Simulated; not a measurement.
PbClF: excitons and shallow donors from band masses and screening

All numbers below come from an electronic-structure code, DFT PBE+D3(BJ), scalar-relativistic, plane waves, PAW.

Plane waves to 420 eV, a k mesh through Γ of 6×6×4 on the computed 6-atom cell and Gaussian smearing (0.02 eV); no spin polarisation.

Relaxed cell: P4/nmm, a = 4.113 Å, b = 4.113 Å, c = 7.248 Å, α = 90.00°, β = 90.00°, γ = 90.00°, 6 atoms in the primitive cell. Whether it is the stable form of this composition wasn't checked.

The calculation gives a Kohn–Sham gap of 3.52 eV, an electron mass of 0.445 mₑ and a hole mass of 1.68 mₑ (harmonic means over x, y, z and over the bands degenerate at each edge), and ε∞ = 5.01 (independent particles, mean of the diagonal). Masses and screening differ among the axes, which the isotropic model averages.

Question: Estimate the binding energy and radius of a Wannier–Mott exciton and of a shallow donor, and say whether the hydrogenic model can hold.

Answer: The reduced mass is μ = mₙmₕ/(mₙ + mₕ) = 0.352 mₑ, with mₙ and mₕ the band masses. With E_b = 13.606 eV × μ/ε² and a = 0.529 Å × ε/μ (μ in mₑ) the exciton has E_b = 191 meV and a = 7.5 Å. For a donor μ is the electron mass: 241 meV and 6.0 Å. The radius isn't large against the shortest lattice vector (4.11 Å), so the continuum picture is doubtful and the numbers are only a scale. In a polar crystal the ions screen too, so a state bound more weakly than an optical phonon feels the larger static constant, which lowers the energy and widens the orbit. The other way, the small Kohn–Sham gap and the missing local fields make ε∞ too large and the masses tend to be too light, which underbinds.

Spin-orbit coupling is left out, which matters for the bands of heavy elements.

Cost: 4 runs of about 4.6 core-minutes in all, on Arm Neoverse V1 (shared hosts).